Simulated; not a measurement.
Predict the output of the script below (the DFT code, driven from Python).

Input file `cacu2ge2.extxyz`:
```text
5
Lattice="-2.05891805 2.05891805 5.07970124 2.05891805 -2.05891805 5.07970124 2.05891805 2.05891805 -5.07970124" Properties=species:S:1:pos:R:3 pbc="T T T"
Ca    0.00000000    0.00000000    0.00000000
Cu    2.05891805    0.00000000    2.53985062
Cu    0.00000000    2.05891805    2.53985062
Ge    0.00000000    0.00000000    3.83420005
Ge    0.00000000    0.00000000    6.32520243
```

`convert_cacu2ge2.py`
```python
# -*- coding: utf-8 -*-
'''Write the input file for CaCu2Ge2 without running it.'''

import dft as az


def main():
    crystal = az.Crystal.from_extxyz('cacu2ge2.extxyz')

    base = (
        crystal.calculation()
        .functional('lda')
        .pseudopotentials('paw')
        .basis(420)
        .kpoints(spacing=0.32)
        .occupations(az.OccupationsMethod.FERMI_DIRAC, width=0.15)
    )
    text = base.to_yaml()
    print(text)
    print('sections:', sorted(base.input().to_dict()))


if __name__ == '__main__':
    main()
```

```console
$ python convert_cacu2ge2.py
crystal:
  lattice:
    - [-2.05891805, 2.05891805, 5.07970124]
    - [2.05891805, -2.05891805, 5.07970124]
    - [2.05891805, 2.05891805, -5.07970124]
  atoms:
    - { symbol: Ca, position: [0.0, 0.0, 0.0] }
    - { symbol: Cu, position: [0.25, 0.75, 0.5] }
    - { symbol: Cu, position: [0.75, 0.25, 0.5] }
    - { symbol: Ge, position: [0.37740409020590354, 0.37740409020590354, 0.0] }
    - { symbol: Ge, position: [0.6225959097940964, 0.6225959097940964, 0.0] }
basis:
  ecutwfc: 420.0
kpoints:
  mp_grid:
    kspacing: 0.32
hamiltonian:
  xc: lda
  pseudopotentials:
    kind: paw
scf:
  occupations:
    method: fermi_dirac
    width: 0.15

sections: ['basis', 'crystal', 'hamiltonian', 'kpoints', 'scf']
```

The input is only written out: it wasn't run, and its settings aren't tested. The structure comes from a database and needn't be a stable phase.

(A comment or docstring line of the script was reworded after the run, the code is as it ran.)

Time and hardware: the run behind this (5 atoms in its input) took 0.3 s of wall time on one thread of Intel Xeon 6975P-C (Granite Rapids). The host was shared with other jobs. The program was a development build.
